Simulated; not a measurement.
Input and command of a calculation (plane waves; scalar-relativistic PAW potentials unless the input names others):

```yaml
crystal:
  lattice:
    - [4.3044884345, 0.0, 0.0]
    - [-2.1522442173, 3.7277963346, 0.0]
    - [0.0, 0.0, 26.9078502013]
  atoms:
    - { symbol: as, position: [0.0, 0.0, 0.3158929434] }
    - { symbol: In, position: [0.3333333333, 0.6666666667, 0.3485469836] }
    - { symbol: As, position: [0.3333333333, 0.6666666667, 0.4465091042] }
    - { symbol: In, position: [0.6666666667, 0.3333333333, 0.4796253437] }
    - { symbol: As, position: [0.6666666667, 0.3333333333, 0.577026672] }
    - { symbol: In, position: [0.0, 0.0, 0.6117960264] }
    - { symbol: Cu, position: [0.0, 0.0, 0.7024203017] }
basis:
  ecutwfc: 420
kpoints:
  mp_grid: { grid: [9, 9, 1] }
hamiltonian:
  xc: pbesol
scf:
  occupations: { method: gaussian, width: 0.1 }
  max_iter: 80
output:
  forces: true
  eigenvalues: true
efield:
  axis: 3
  dipole_correction: true
  ramp_width: 0.04
```

```bash
dft run input.yaml --threads 2 --pin off --max-ram 5120MiB --backend cpu --events-out ev --progress --plain --runs-dir out
```

Task: What is wrong with this input?

Result: The program refuses it, because of an unknown element (crystal.atoms[0].symbol: "As" → "as"). With the sound run's settings it is accepted.

Abridged log:
```
Error: YAML parse error: error: line 7 column 17: `as` is not an element symbol (H … Og, case-exact)
 --> <input>:7:17
  |
5 |     - [0.0, 0.0, 26.9078502013]
6 |   atoms:
7 |     - { symbol: as, position: [0.0, 0.0, 0.3158929434] }
  |                 ^ `as` is not an element symbol (H … Og, case-exact)
8 |     - { symbol: In, position: [0.3333333333, 0.6666666667, 0.3485469836] }
9 |     - { symbol: As, position: [0.3333333333, 0.6666666667, 0.4465091042] }
  |
```